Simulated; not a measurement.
# Calculated coordination and ⁴⁷Ti quadrupole coupling for Ti₅Si₃

Cell: a Materials Project structure (computed, not necessarily an observed phase), ions relaxed with PBE at fixed cell.

Space group P6_3/mcm (No. 193); a = 7.4471, c = 5.1150 Å, γ = 120.00°.

```csv
site,Wyckoff,site symmetry,x,y,z
Ti1,4d,3.2,0.3333,0.6667,0.0000
Ti5,6g,m2m,0.2498,0.0000,0.2500
Si,6g,m2m,0.6078,0.0000,0.2500
```

One atom of each set is listed.

The numbers come from a DFT calculation (PBE, plane waves and PAW (field gradients read without the response of the frozen cores, which leaves them typically 4 to 6 % off), scalar-relativistic, 420 eV cutoff, Γ-centred 5×5×7 k-points, Fermi–Dirac smearing 0.05 eV).

Q(⁴⁷Ti) = 302.0 mb.

(1) Order the Ti environments from the weakest to the strongest quadrupole coupling.
A. Ti5: 5 Si at 2.56–2.77 Å, 10 Ti at 3.12–3.22 Å
B. Ti1: 8 Ti at 2.56–3.12 Å, 6 Si at 2.63 Å

## Answers

(1) B (8.17 MHz, η = 0.00), A (25.6 MHz, η = 0.31).

An axis of threefold or higher order runs through Ti1, so V_zz lies along it and η is zero.

The run finds no gap above 0.1 eV (a metal, or nearly one), so the gradients can move by 10 % or more with the k-mesh.

The run behind this (16 atoms in its input) took 97 s of wall time on one thread of Intel Xeon Platinum 8259CL (Skylake/Cascade Lake), with a peak memory of 0.78 GiB. The command was `dft run input.yaml --threads 1 --pin off --max-ram 3072MiB --backend cpu --events-out ev --progress --plain --runs-dir out`. The host was shared with other jobs. The program was a development build.
